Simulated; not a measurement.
Two runs on LaCu₂

The cell is COD entry 2310318, as deposited and not checked against the literature; nothing was relaxed.

First run: DFT, PBE, PAW with the program's default frozen-core files, scalar-relativistic.

Command: `dft run input.yaml --threads 1 --pin off --max-ram 3072MiB --backend cpu --events-out ev --progress --plain --runs-dir out` The run took about 22 s on 1 thread of a shared machine.

```yaml
crystal:
  lattice:
    - [4.3460015567, 0.0, 0.0]
    - [-2.1730007784, 3.763747753, 0.0]
    - [0.0, 0.0, 3.807]
  atoms:
    - { symbol: La, position: [0.0, 0.0, 0.0] }
    - { symbol: Cu, position: [0.3333333333, 0.6666666667, 0.5] }
    - { symbol: Cu, position: [0.6666666667, 0.3333333333, 0.5] }
kpoints:
  mp_grid: { grid: [11, 11, 11] }
  band_path:
    path:
      - [0.0, 0.0, 0.0]
      - [0.5, 0.0, 0.0]
      - [0.3333333333, 0.3333333333, 0.0]
      - [0.0, 0.0, 0.0]
      - [0.0, 0.0, 0.5]
      - [0.5, 0.0, 0.5]
      - [0.3333333333, 0.3333333333, 0.5]
      - [0.0, 0.0, 0.5]
      - [0.5, 0.0, 0.5]
    npoints: 8
scf:
  occupations: { method: fermi_dirac, width: 0.05 }
hamiltonian:
  xc: pbe
  pseudopotentials: { kind: paw }
output:
  forces: true
  stress: true
  eigenvalues: true
  efg: { contact_densities: true }
  populations: true
  bader: true
  dos: { projected: true, de: 0.2, e_range: [-14, 8] }
  write_density: true
  write_potential: true
  elf: true
  volumetric_format: npy
```

Result: converged; pressure 0.67 GPa; 7 SCF iterations.

No spin–orbit coupling, which matters for the heavy atoms here.

A second input differs as follows:

```diff
@@ -1,7 +1,7 @@
 crystal:
   lattice:
-    - [4.3460015567, 0.0, 0.0]
-    - [-2.1730007784, 3.763747753, 0.0]
-    - [0.0, 0.0, 3.807]
+    - [3.47680125, 0.0, 0.0]
+    - [-1.73840062, 3.0109982, 0.0]
+    - [0.0, 0.0, 3.0456]
   atoms:
     - { symbol: La, position: [0.0, 0.0, 0.0] }
@@ -24,4 +24,5 @@
 scf:
   occupations: { method: fermi_dirac, width: 0.05 }
+  max_iter: 100
 hamiltonian:
   xc: pbe
@@ -33,9 +34,3 @@
   efg: { contact_densities: true }
   populations: true
-  bader: true
-  dos: { projected: true, de: 0.2, e_range: [-14, 8] }
-  write_density: true
-  write_potential: true
-  elf: true
-  volumetric_format: npy
```

Question: What is wrong with it, and what does the program do?

Answer: The fault is a lattice far too small. The run converged; pressure 196.2 GPa; 7 SCF iterations. The numbers describe a strongly squeezed or stretched cell, not the crystal at ambient pressure. The log ends:
```
--- Löwdin populations: 3 sites ---
  site symbol       q [e]
     0     La     12.4871
     1     Cu     18.1680
     2     Cu     18.1680
  spilling = 0.003609 (of n_electrons = 49.000000)
```
